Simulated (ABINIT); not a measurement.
Wanted: the native input for an ABINIT 10.8.3 (patched build) run.

```yaml
Task: single point
Functional: PBE
Potentials_or_basis: JTH PAW PBE v2.0
Cutoff: 626 eV
k_mesh: 7 × 7 × 9
Occupations: fermi-dirac, width 0.05 eV
Spin: no spin polarisation
Fine-grid_cutoff: 1224.51 eV
```

Crystal: CaF2.

```
Ca F
1.0
     3.74957    0.00000    0.00000
     0.00000    3.74957    0.00000
     0.00000    0.00000    3.02289
Ca F
1 2
Direct
  0.00000 0.00000 0.50000
  0.50000 0.00000 0.00000
  0.00000 0.50000 0.00000
```

The cell comes from a database or a generator and needn't be the stable form of this composition.

The input as run:

run.abi

```
# Pseudopotentials
pp_dirpath "./"
pseudos "Ca.GGA_PBE-JTH.xml, F.GGA_PBE-JTH.xml"

# Structure
acell 3*1.0
rprim
     7.0856660543     0.0000000000     0.0000000000
     0.0000000000     7.0856660543     0.0000000000
     0.0000000000     0.0000000000     5.7124417638
ntypat 2
znucl 20 9
natom 3
typat 1 2 2
xred
     0.0000000000     0.0000000000     0.5000000000
     0.5000000000     0.0000000000     0.0000000000
     0.0000000000     0.5000000000     0.0000000000

# Plane-wave basis
ecut 625.861884 eV
pawecutdg 45.0
pawxcdev 0

# k points
kptopt 1
ngkpt 7 7 9
nshiftk 1
shiftk 0.0 0.0 0.0

# Exchange and correlation
ixc 11

# Bands and occupations
nband 16
occopt 3
tsmear 0.00183747

# SCF cycle
nstep 100
tolvrs 1.0e-9

# Output
iomode 3
prtwf 0
prtden 0
prteig 0
prtebands 0
enunit 2
```

Potentials or basis: JTH PAW PBE v2.0.

Run with:

```console
$ abinit run.abi > log 2>&1
```

Results of the run:

```
Pressure                                              : -0.4 GPa
Band gap on the k mesh                                : 5.21 eV, indirect (least direct gap 5.75 eV)
Valence electrons inside the program's atomic spheres : Ca 7.39; F 5.66
```

Caveat: an odd mesh through Γ misses points on the zone boundary, where band edges often lie.

Run time: 40 s on 1 thread of Intel(R) Xeon(R) Platinum 8488C (Sapphire Rapids), on a shared host, peak memory 0.13 GiB.
